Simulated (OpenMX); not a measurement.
# Zr (P6_3/mmc) in OpenMX: a series of runs

One crystal, Zr, is run at these levels: LDA; tasks: single point, equation of state.

Everything below comes from runs of OpenMX 3.8.5. Logs are shortened: lines on timing, memory, paths and dates and some standing lists are left out, and cuts for length are marked.

### 1 The structure

It takes space group P6_3/mmc (No. 194, hexagonal). Conventional cell: a = 3.232 Å, b = 3.232 Å, c = 5.147 Å, α = 90.00°, β = 90.00°, γ = 120.00°. Zr (site symmetry -6m2) has 12 Zr at 3.18 to 3.23 Å as nearest neighbours.

### 2 Single point, LDA, 23.28 Å³/atom

File Zr.dat:

```
System.CurrrentDirectory             ./
System.Name                          Zr
DATA.PATH                            ./DFT_DATA13
level.of.stdout                      1
level.of.fileout                     0
Species.Number                       1
<Definition.of.Atomic.Species
  Zr  Zr7.0-s3p2d2           Zr_CA13
Definition.of.Atomic.Species>

Atoms.Number                         2
Atoms.SpeciesAndCoordinates.Unit     FRAC
<Atoms.SpeciesAndCoordinates
    1  Zr    0.6666666667    0.3333333333    0.7500000000   6.000  6.000
    2  Zr    0.3333333333    0.6666666667    0.2500000000   6.000  6.000
Atoms.SpeciesAndCoordinates>

Atoms.UnitVectors.Unit               Ang
<Atoms.UnitVectors
     3.2320000000    0.0000000000    0.0000000000
    -1.6160000000    2.7989941050    0.0000000000
     0.0000000000    0.0000000000    5.1470000000
Atoms.UnitVectors>

scf.XcType                           LDA
scf.SpinPolarization                 off
scf.ElectronicTemperature            580.226
scf.energycutoff                     400.0
scf.maxIter                          100
scf.EigenvalueSolver                 band
scf.Kgrid                            9 9 5
scf.Mixing.Type                      rmm-diisk
scf.Init.Mixing.Weight               0.05
scf.Min.Mixing.Weight                0.001
scf.Max.Mixing.Weight                0.3
scf.Mixing.History                   25
scf.Mixing.StartPulay                8
scf.criterion                        1.0e-8
MD.Type                              nomd
```

Potentials or basis: OpenMX 2013 LDA set, Zr7.0-s3p2d2, fixed grid of 35 × 35 × 63 points.

The run is started by

```console
openmx Zr.dat -nt 1 > Zr.std
```

Zr.out:

```text
Required cutoff energy (Ryd) for 3D-grids = 400.0000
      Used cutoff energy (Ryd) for 3D-grids = 432.1497, 432.1497, 414.0710
  Num. of grids of a-, b-, and c-axes = 35, 35, 63

  Num.Grid1.    35
  Num.Grid2.    35
  Num.Grid3.    63

  Cell_Volume =    314.212900326806 (Bohr^3)
  GridVol     =      0.004071433759 (Bohr^3)
  Cell vectors (bohr) of the grid cell (gtv)
    gtv_a =  0.174502697002,  0.000000000000,  0.000000000000
    gtv_b = -0.087251348501,  0.151123768631,  0.000000000000
    gtv_c =  0.000000000000,  0.000000000000,  0.154387613702
    |gtv_a| =  0.174502697002
    |gtv_b| =  0.174502697001
    |gtv_c| =  0.154387613702

***********************************************************

***********************************************************
                  SCF history at MD= 1
***********************************************************

   SCF=   1  NormRD=  1.000000000000  Uele= -24.074682117589
   SCF=   2  NormRD=  0.405746558786  Uele= -24.093697997746
   SCF=   3  NormRD=  0.379787228835  Uele= -24.111301401446
   SCF=   4  NormRD=  0.258769879737  Uele= -24.192819929148
   SCF=   5  NormRD=  0.177864373295  Uele= -24.243444738986
   SCF=   6  NormRD=  0.123234237035  Uele= -24.274891761430
   SCF=   7  NormRD=  0.085978460962  Uele= -24.294445653564
   SCF=   8  NormRD=  0.060335519479  Uele= -24.306623310487
   SCF=   9  NormRD=  0.002707307026  Uele= -24.327745617421
   SCF=  10  NormRD=  0.000256856707  Uele= -24.327184790008
   SCF=  11  NormRD=  0.000011770660  Uele= -24.327170185982
   SCF=  12  NormRD=  0.000002089513  Uele= -24.327168216682
   SCF=  13  NormRD=  0.000001676384  Uele= -24.327168283239
   SCF=  14  NormRD=  0.000000167907  Uele= -24.327168337322
   SCF=  15  NormRD=  0.000000647001  Uele= -24.327168374629
   SCF=  16  NormRD=  0.000000009030  Uele= -24.327168378117

***********************************************************
        Total energy (Hartree) at MD = 1
***********************************************************

  Uele.        -24.327168378117

  Ukin.         29.040231105997
  UH0.       -1083.583627388262
  UH1.           0.003748386883
  Una.         -53.091860535363
  Unl.          16.080040678779
  Uxc0.         -7.578137595055
  Uxc1.         -7.578137595055
  Ucore.      1009.808980848678
  Uhub.          0.000000000000
  Ucs.           0.000000000000
  Uzs.           0.000000000000
  Uzo.           0.000000000000
  Uef.           0.000000000000
  UvdW           0.000000000000
  Utot.        -96.898762093399

  Note:
[... 19 lines left out ...]
  (see also PRB 72, 045121(2005) for the energy contributions)

  Chemical potential (Hartree)      -0.204883215604

***********************************************************
           Eigenvalues (Hartree) of SCF KS-eq.
***********************************************************

   Chemical Potential (Hatree) =  -0.20488321560368
   Number of States            =  24.00000000000001
   Eigenvalues
              Up-spin           Down-spin

   kloop=0
   k1=  -0.44444 k2=  -0.44445 k3=  -0.40000

    1   -1.98560258769103  -1.98560258769103
    2   -1.98508820936720  -1.98508820936720
    3   -1.20279485804758  -1.20279485804758
    4   -1.20063521527701  -1.20063521527701
    5   -1.18340314151937  -1.18340314151937
    6   -1.18016403163885  -1.18016403163885
[... 12 lines left out ...]
   19    0.00666577181506   0.00666577181506
   20    0.02782102637774   0.02782102637774
   [... 18 higher levels ...]

   kloop=1
   k1=  -0.44444 k2=  -0.44445 k3=  -0.20000

    1   -1.98601620888799  -1.98601620888799
    2   -1.98466094987466  -1.98466094987466
    3   -1.20143247415994  -1.20143247415994
    4   -1.19599567342220  -1.19599567342220
    5   -1.18724438237275  -1.18724438237275
    6   -1.18200000922805  -1.18200000922805
[... 12 lines left out ...]
   19    0.01342071822017   0.01342071822017
   20    0.04573475834533   0.04573475834533
   [... 18 higher levels ...]

   [... 200 further k-points ...]

   kloop=202
   k1=   0.00000 k2=  -0.00000 k3=   0.00000

    1   -1.99185252157214  -1.99185252157214
    2   -1.98573656524180  -1.98573656524180
    3   -1.20676052338710  -1.20676052338710
    4   -1.17390912223200  -1.17390912223200
    5   -1.17390911592587  -1.17390911592587
    6   -1.16974162356186  -1.16974162356186
[... 12 lines left out ...]
   19   -0.04105198776796  -0.04105198776796
   20   -0.04105197176862  -0.04105197176862
   [... 18 higher levels ...]

***********************************************************
                   Mulliken populations
***********************************************************

  Total spin moment (muB)   0.000000000

                    Up spin      Down spin     Sum           Diff
      1   Zr      5.999999998  5.999999998  11.999999996   0.000000000
      2   Zr      6.000000002  6.000000002  12.000000004   0.000000000

 Sum of MulP: up   =    12.00000 down          =    12.00000
              total=    24.00000 ideal(neutral)=    24.00000

  Decomposed Mulliken populations

    1   Zr          Up spin      Down spin     Sum           Diff
            multiple
  s           0    0.998355678  0.998355678   1.996711355   0.000000000
   sum over m      0.998355678  0.998355678   1.996711355   0.000000000
  s           1    0.338818146  0.338818146   0.677636291   0.000000000
   sum over m      0.338818146  0.338818146   0.677636291   0.000000000
  s           2    0.008277683  0.008277683   0.016555366   0.000000000
   sum over m      0.008277683  0.008277683   0.016555366   0.000000000
   sum over m+mul  1.345451506  1.345451506   2.690903013   0.000000000
  px          0    1.000241656  1.000241656   2.000483311   0.000000000
  py          0    1.000241661  1.000241661   2.000483321   0.000000000
  pz          0    0.999748739  0.999748739   1.999497477   0.000000000
   sum over m      3.000232055  3.000232055   6.000464110   0.000000000
  px          1    0.110269929  0.110269929   0.220539858   0.000000000
  py          1    0.110270339  0.110270339   0.220540678   0.000000000
  pz          1    0.092975712  0.092975712   0.185951425   0.000000000
   sum over m      0.313515980  0.313515980   0.627031961   0.000000000
   sum over m+mul  3.313748035  3.313748035   6.627496071   0.000000000
  d3z^2-r^2   0    0.298589568  0.298589568   0.597179136   0.000000000
  dx^2-y^2    0    0.285420291  0.285420291   0.570840583   0.000000000
  dxy         0    0.285418714  0.285418714   0.570837427   0.000000000
  dxz         0    0.243171456  0.243171456   0.486342912   0.000000000
  dyz         0    0.243172762  0.243172762   0.486345525   0.000000000
   sum over m      1.355772791  1.355772791   2.711545582   0.000000000
  d3z^2-r^2   1   -0.004691474 -0.004691474  -0.009382948   0.000000000
  dx^2-y^2    1   -0.003080768 -0.003080768  -0.006161536   0.000000000
  dxy         1   -0.003080726 -0.003080726  -0.006161452   0.000000000
  dxz         1   -0.002059605 -0.002059605  -0.004119211   0.000000000
  dyz         1   -0.002059761 -0.002059761  -0.004119523   0.000000000
   sum over m     -0.014972335 -0.014972335  -0.029944669   0.000000000
   sum over m+mul  1.340800456  1.340800456   2.681600913   0.000000000

    2   Zr          Up spin      Down spin     Sum           Diff
            multiple
  s           0    0.998355678  0.998355678   1.996711355   0.000000000
   sum over m      0.998355678  0.998355678   1.996711355   0.000000000
  s           1    0.338818146  0.338818146   0.677636291   0.000000000
   sum over m      0.338818146  0.338818146   0.677636291   0.000000000
  s           2    0.008277683  0.008277683   0.016555366   0.000000000
   sum over m      0.008277683  0.008277683   0.016555366   0.000000000
   sum over m+mul  1.345451506  1.345451506   2.690903013   0.000000000
  px          0    1.000241656  1.000241656   2.000483311   0.000000000
  py          0    1.000241661  1.000241661   2.000483321   0.000000000
  pz          0    0.999748739  0.999748739   1.999497477   0.000000000
   sum over m      3.000232055  3.000232055   6.000464110   0.000000000
  px          1    0.110269929  0.110269929   0.220539859   0.000000000
  py          1    0.110270339  0.110270339   0.220540679   0.000000000
  pz          1    0.092975712  0.092975712   0.185951425   0.000000000
   sum over m      0.313515981  0.313515981   0.627031962   0.000000000
   sum over m+mul  3.313748036  3.313748036   6.627496072   0.000000000
  d3z^2-r^2   0    0.298589569  0.298589569   0.597179138   0.000000000
  dx^2-y^2    0    0.285420292  0.285420292   0.570840584   0.000000000
  dxy         0    0.285418714  0.285418714   0.570837429   0.000000000
  dxz         0    0.243171456  0.243171456   0.486342913   0.000000000
  dyz         0    0.243172763  0.243172763   0.486345526   0.000000000
   sum over m      1.355772795  1.355772795   2.711545589   0.000000000
  d3z^2-r^2   1   -0.004691474 -0.004691474  -0.009382948   0.000000000
  dx^2-y^2    1   -0.003080768 -0.003080768  -0.006161536   0.000000000
  dxy         1   -0.003080726 -0.003080726  -0.006161452   0.000000000
  dxz         1   -0.002059605 -0.002059605  -0.004119211   0.000000000
  dyz         1   -0.002059761 -0.002059761  -0.004119523   0.000000000
   sum over m     -0.014972335 -0.014972335  -0.029944670   0.000000000
   sum over m+mul  1.340800460  1.340800460   2.681600919   0.000000000

***********************************************************
       xyz-coordinates (Ang) and forces (Hartree/Bohr)
***********************************************************

<coordinates.forces
  2
    1    Zr     1.61600   0.93300   3.86025   0.000000000928 -0.000051033255  0.000108165752
    2    Zr    -0.00000   1.86600   1.28675  -0.000000000927  0.000051033255 -0.000108165752
coordinates.forces>

***********************************************************
       Fractional coordinates of the final structure
***********************************************************

     1     Zr     0.66666666670000   0.33333333330000   0.75000000000000
     2     Zr     0.33333333330000   0.66666666670000   0.25000000000000
```

It took 88 s on 1 thread of Intel Xeon Platinum 8375C at 2.90GHz (Ice Lake), shared host; peak memory 0.64 GiB.

Results:

```yaml
Free_energy: -2636.7666 eV
Largest_force: 0.006 eV/Å
Band_gap_on_the_k_mesh: none (metal or under the smearing width)
```

Caveat: the basis of atomic orbitals isn't converged, which shifts pressures, moduli and gaps.

### 3 Single point, LDA, 22.82 Å³/atom (volume scaled by 0.98)

Zr.dat: that of step 2 with these lines changed.

```diff
@@ -19,5 +19,5 @@
 <Atoms.UnitVectors
-     3.2320000000    0.0000000000    0.0000000000
-    -1.6160000000    2.7989941050    0.0000000000
-     0.0000000000    0.0000000000    5.1470000000
+     3.2103080712    0.0000000000    0.0000000000
+    -1.6051540356    2.7802083436    0.0000000000
+     0.0000000000    0.0000000000    5.1124553350
 Atoms.UnitVectors>
@@ -27,3 +27,2 @@
 scf.ElectronicTemperature            580.226
-scf.energycutoff                     400.0
 scf.maxIter                          100
@@ -39 +38,3 @@
 MD.Type                              nomd
+scf.Ngrid                            35 35 63
+scf.energycutoff                     400.0
```

Potentials or basis: OpenMX 2013 LDA set, Zr7.0-s3p2d2, fixed grid of 35 × 35 × 63 points.

The run is started by

```console
openmx Zr.dat -nt 1 > Zr.std
```

It took 90 s on 1 thread of Intel Xeon Platinum 8375C at 2.90GHz (Ice Lake), shared host; peak memory 0.65 GiB.

It converged, with:

```
Free energy            : -2636.7906 eV
Largest force          : 0.009 eV/Å
Band gap on the k mesh : none (metal or under the smearing width)
```

Caveat: the basis of atomic orbitals isn't converged, which shifts pressures, moduli and gaps.

### 4 Single point, LDA, 23.75 Å³/atom (volume scaled by 1.02)

Zr.dat: that of step 3 with these lines changed.

```diff
@@ -19,5 +19,5 @@
 <Atoms.UnitVectors
-     3.2103080712    0.0000000000    0.0000000000
-    -1.6051540356    2.7802083436    0.0000000000
-     0.0000000000    0.0000000000    5.1124553350
+     3.2534045973    0.0000000000    0.0000000000
+    -1.6267022986    2.8175310300    0.0000000000
+     0.0000000000    0.0000000000    5.1810870861
 Atoms.UnitVectors>
```

The run is started by

```console
openmx Zr.dat -nt 1 > Zr.std
```

Run time: 85 s. Hardware: 1 thread of Intel Xeon Platinum 8375C at 2.90GHz (Ice Lake), shared host; peak memory 0.64 GiB.

Results (log left out):

```
Free energy            : -2636.7319 eV
Largest force          : 0.007 eV/Å
Band gap on the k mesh : none (metal or under the smearing width)
```

Caveat: the basis of atomic orbitals isn't converged, which shifts pressures, moduli and gaps.

### 5 Single point, LDA, 22.35 Å³/atom (volume scaled by 0.96)

Zr.dat: that of step 4 with these lines changed.

```diff
@@ -19,5 +19,5 @@
 <Atoms.UnitVectors
-     3.2534045973    0.0000000000    0.0000000000
-    -1.6267022986    2.8175310300    0.0000000000
-     0.0000000000    0.0000000000    5.1810870861
+     3.1883189697    0.0000000000    0.0000000000
+    -1.5941594848    2.7611652231    0.0000000000
+     0.0000000000    0.0000000000    5.0774374186
 Atoms.UnitVectors>
```

The run is started by

```console
openmx Zr.dat -nt 1 > Zr.std
```

Wall time 88 s (1 thread of Intel Xeon Platinum 8375C at 2.90GHz (Ice Lake), shared host); peak memory 0.66 GiB.

The run converged. Its results:

```yaml
Free_energy: -2636.8028 eV
Largest_force: 0.005 eV/Å
Band_gap_on_the_k_mesh: none (metal or under the smearing width)
```

Caveat: the basis of atomic orbitals isn't converged, which shifts pressures, moduli and gaps.

### 6 Single point, LDA, 24.21 Å³/atom (volume scaled by 1.04)

Zr.dat: that of step 5 with these lines changed.

```diff
@@ -19,5 +19,5 @@
 <Atoms.UnitVectors
-     3.1883189697    0.0000000000    0.0000000000
-    -1.5941594848    2.7611652231    0.0000000000
-     0.0000000000    0.0000000000    5.0774374186
+     3.2745311931    0.0000000000    0.0000000000
+    -1.6372655966    2.8358271987    0.0000000000
+     0.0000000000    0.0000000000    5.2147314515
 Atoms.UnitVectors>
```

Potentials or basis: OpenMX 2013 LDA set, Zr7.0-s3p2d2, fixed grid of 35 × 35 × 63 points.

The run is started by

```console
openmx Zr.dat -nt 1 > Zr.std
```

Run time: 88 s. Hardware: 1 thread of Intel Xeon Platinum 8375C at 2.90GHz (Ice Lake), shared host; peak memory 0.63 GiB.

The run converged. Its results:

* Free energy: -2636.6874 eV
* Largest force: 0.010 eV/Å
* Band gap on the k mesh: none (metal or under the smearing width)

Caveat: the basis of atomic orbitals isn't converged, which shifts pressures, moduli and gaps.

### 7 Single point, LDA, 21.88 Å³/atom (volume scaled by 0.94)

Zr.dat: that of step 6 with these lines changed.

```diff
@@ -19,5 +19,5 @@
 <Atoms.UnitVectors
-     3.2745311931    0.0000000000    0.0000000000
-    -1.6372655966    2.8358271987    0.0000000000
-     0.0000000000    0.0000000000    5.2147314515
+     3.1660223034    0.0000000000    0.0000000000
+    -1.5830111517    2.7418557436    0.0000000000
+     0.0000000000    0.0000000000    5.0419297016
 Atoms.UnitVectors>
```

The run is started by

```console
openmx Zr.dat -nt 1 > Zr.std
```

Run time: 93 s. Hardware: 1 thread of Intel Xeon Platinum 8375C at 2.90GHz (Ice Lake), shared host; peak memory 0.67 GiB.

It converged, with:

- Free energy: -2636.8021 eV
- Largest force: 0.006 eV/Å
- Band gap on the k mesh: none (metal or under the smearing width)

Caveat: the basis of atomic orbitals isn't converged, which shifts pressures, moduli and gaps.

### 8 Single point, LDA, 24.68 Å³/atom (volume scaled by 1.06)

Zr.dat: that of step 7 with these lines changed.

```diff
@@ -19,5 +19,5 @@
 <Atoms.UnitVectors
-     3.1660223034    0.0000000000    0.0000000000
-    -1.5830111517    2.7418557436    0.0000000000
-     0.0000000000    0.0000000000    5.0419297016
+     3.2953886421    0.0000000000    0.0000000000
+    -1.6476943210    2.8538902793    0.0000000000
+     0.0000000000    0.0000000000    5.2479471970
 Atoms.UnitVectors>
```

The run is started by

```console
openmx Zr.dat -nt 1 > Zr.std
```

Wall time 84 s (1 thread of Intel Xeon Platinum 8375C at 2.90GHz (Ice Lake), shared host); peak memory 0.62 GiB.

Results (log left out):

* Free energy: -2636.6340 eV
* Largest force: 0.005 eV/Å
* Band gap on the k mesh: none (metal or under the smearing width)

Caveat: the basis of atomic orbitals isn't converged, which shifts pressures, moduli and gaps.

### 9 Equation of state, LDA

Potentials or basis: OpenMX 2013 LDA set, Zr7.0-s3p2d2, fixed grid of 35 × 35 × 63 points.

No new run: the results of the series are fitted here.

Results:

| Property | Result |
| --- | --- |
| Equilibrium volume | 22.14 Å³/atom |
| Bulk modulus at fixed shape and positions | 110 GPa |
| Pressure derivative of the bulk modulus | 3.4 |

Energy against volume, from the lowest point:
```
volume (Å³/atom)  energy (meV/atom)
          21.884               0.38
          22.350               0.00
          22.815               6.12
          23.281              18.13
          23.746              35.46
          24.212              57.69
          24.678              84.42
```

Caveat: volumes in these bases differ from converged ones by about 1 %, for some elements by several; the cell was scaled at fixed shape and fractional positions, which overstates the stiffness of a crystal with free parameters, most of all of layers and chains; the basis of atomic orbitals isn't converged, which shifts pressures, moduli and gaps.
